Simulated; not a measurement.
# NaIn₁₀CuS₁₆, one structure, two calculations

Cell: a computed structure from the Materials Project (it need not be an observed phase), atoms as given.

Space group P-4m2 (No. 115); a = 7.7628, c = 10.9884 Å.

```csv
site,Wyckoff,site symmetry,x,y,z
Na,1c,-4m2,0.5000,0.5000,0.5000
In2,4j,.m.,0.0000,0.7429,0.6376
In3,4k,.m.,0.5000,0.2317,0.1251
In10,2g,2mm.,0.0000,0.5000,0.2475
Cu,1a,-4m2,0.0000,0.0000,0.0000
S13,4j,.m.,0.0000,0.2333,0.3856
S14,4k,.m.,0.5000,0.7298,0.8835
S21,4j,.m.,0.0000,0.2506,0.8769
S22,4k,.m.,0.5000,0.7725,0.3591
```

One atom of each set is listed.

First run. All values are calculated (DFT, PBE, plane waves and PAW, scalar-relativistic, 420 eV cutoff, Γ-centred 4×4×3 k-points, Fermi–Dirac smearing 0.02 eV), not measured.

```
site  V_zz (10²¹ V/m²)     η
  Na             -0.20  0.00
 In2              2.86  0.41
 In3             -3.75  0.44
In10              1.14  0.89
  Cu              0.90  0.00
 S13              8.33  0.11
 S14              8.75  0.16
 S21              2.01  0.56
 S22             -4.96  0.20
```

Second run. The same atoms and settings, except that the mesh is 5×5×3 and the Fermi–Dirac smearing is 0.05 eV.

(1) Given the first result, estimate the second.

## Answers

(1) 

```json
{"site": "Na", "V_zz": "-0.20", "η": "0.00", "change of V_zz": "0.00"}
{"site": "In2", "V_zz": "2.86", "η": "0.41", "change of V_zz": "0.00"}
{"site": "In3", "V_zz": "-3.73", "η": "0.45", "change of V_zz": "+0.02"}
{"site": "In10", "V_zz": "1.15", "η": "0.88", "change of V_zz": "+0.01"}
{"site": "Cu", "V_zz": "0.72", "η": "0.00", "change of V_zz": "-0.18"}
{"site": "S13", "V_zz": "8.34", "η": "0.11", "change of V_zz": "+0.01"}
{"site": "S14", "V_zz": "8.76", "η": "0.16", "change of V_zz": "+0.01"}
{"site": "S21", "V_zz": "1.97", "η": "0.59", "change of V_zz": "-0.04"}
{"site": "S22", "V_zz": "-4.96", "η": "0.20", "change of V_zz": "0.00"}
```

The largest change of V_zz is on Cu, from 0.90 to 0.72. In per cent, |V_zz| changes by 0 on In, -2 to 0 on S (all sites that start above 2).

Without spin–orbit coupling (the program notes it for In) the gradients can shift by some per cent, and by up to a factor of two, as the program warns. Semilocal functionals make gaps too small and can close them, so the real compound need not be a metal.

Of two timed runs behind this (inputs of 28 atoms), the shorter took 2.5 min of wall time and the longer 2.7 min, on one thread of Intel Xeon Platinum 8488C (Sapphire Rapids). Launch command: `dft run input.yaml --threads 1 --pin off --max-ram 2560MiB --backend cpu --events-out ev --progress --plain --runs-dir out`. The hosts were shared, and the program was a development build.
